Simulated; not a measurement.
Runs of the program on BeNi. It takes space group Pm-3m (No. 221, cubic). Conventional cell: a = 2.587 Å, b = 2.587 Å, c = 2.587 Å, α = 90.00°, β = 90.00°, γ = 90.00°. Ni (site symmetry m-3m) has 8 Be at 2.24 Å as nearest neighbours. Be (site symmetry m-3m) is surrounded by 8 Ni at 2.24 Å. The cell comes from a database or a generator and needn't be the stable form of this composition.

```csv
level,U,gap on the mesh (eV),pressure (GPa),moment (μB),relaxed volume (Å³/atom)
PBE+U,Ni d U = 4 eV,none,0.0,0.11,(c)
PBE,-,-,0.0,(a),8.91
PBE+U,Ni d U = 2 eV,none,0.0,0.10,(b)
PBE+U,Ni d U = 8 eV,none,0.0,0.11,8.81
PBE+U,Ni d U = 3 eV,none,0.0,0.11,8.85
PBE+U,Ni d U = 6 eV,none,0.0,0.11,8.82
PBE+U,Ni d U = 5 eV,none,0.0,0.11,8.83
```

Alike in all rows: task relaxation of cell and atoms; potentials or basis all-electron LAPW, scalar-relativistic; spin collinear, ferromagnetic start; cell relaxed; k mesh 7 × 7 × 7; smearing fermi-dirac 0.05 eV; basis error allowed 0.001 eV/atom.

Estimate the missing entries.

(a) 0.00; (b) 8.87; (c) 8.84.

Caveats: the k mesh is thin for a metal, which can move the energy by tens of meV per atom; the magnetic state may not be the lowest (some runs); U is the effective U less J, on atomic orbitals that reach past the spheres (some runs); the U is typed as a test and isn't derived for this compound (some runs); the starting moments weren't kept (some runs).

A gap of «none» marks a metal or a gap under the smearing width.

Wall time of the runs with 2 atoms in the input: PBE cell relaxation, 15 s; PBE+U cell relaxation (6 runs), 21 to 23 s each. They ran on 2 threads of Arm Neoverse V2. Launch command: `dft run input.yaml --threads 2 --pin off --max-ram 6144MiB --backend cpu --events-out ev --progress --plain --runs-dir out`. Each time covers all that its run computed. The hosts were shared, and the program was a development build.
